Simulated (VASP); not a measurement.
The system is Cu3SbS4.

```
Sb Cu S
1.0
    -2.69555    2.69555    5.38165
     2.69555   -2.69555    5.38165
     2.69555    2.69555   -5.38165
Sb Cu S
1 3 4
Direct
  0.00000 0.00000 0.00000
  0.50000 0.50000 0.00000
  0.75000 0.25000 0.50000
  0.25000 0.75000 0.50000
  0.87469 0.38315 0.00000
  0.12531 0.12531 0.50846
  0.38315 0.87469 0.00000
  0.61685 0.61685 0.49154
```

Base run:

| Property | Result |
| --- | --- |
| Program | VASP 6.6.1 |
| Functional | PBE |
| Potentials or basis | VASP PAW PBE potentials, release 64 (Sb, Cu, S) |
| Cutoff | 520 eV |
| k mesh | 5 × 5 × 5 |
| Occupations | fermi-dirac, width 0.05 eV |
| Spin | no spin polarisation |
| Hubbard terms | Cu d U = 8 eV |

Its results: band gap on the k mesh 0.46 eV, direct; pressure 2.1 GPa; largest force 0.256 eV/Å.

Question: The run is repeated on the same cell with these changes: hubbard terms from Cu d U = 8 eV to Cu d U = 6 eV. What comes out?

Answer: Band gap on the k mesh 0.31 eV, direct; pressure 2.0 GPa; largest force 0.361 eV/Å.

Caveats: spin-orbit coupling is left out, which moves the levels of the heavy elements; an odd mesh through Γ misses points on the zone boundary, where band edges often lie.

Time and hardware: of two timed runs behind this (PBE+U single point; inputs of 8 atoms), the shorter needed 2 min of wall time and the longer 2.3 min, on one MPI rank of Intel Xeon 6975P-C (Granite Rapids). Launch command: `mpirun -np 1 vasp_std > vasp.out`. The hosts were shared with other jobs.
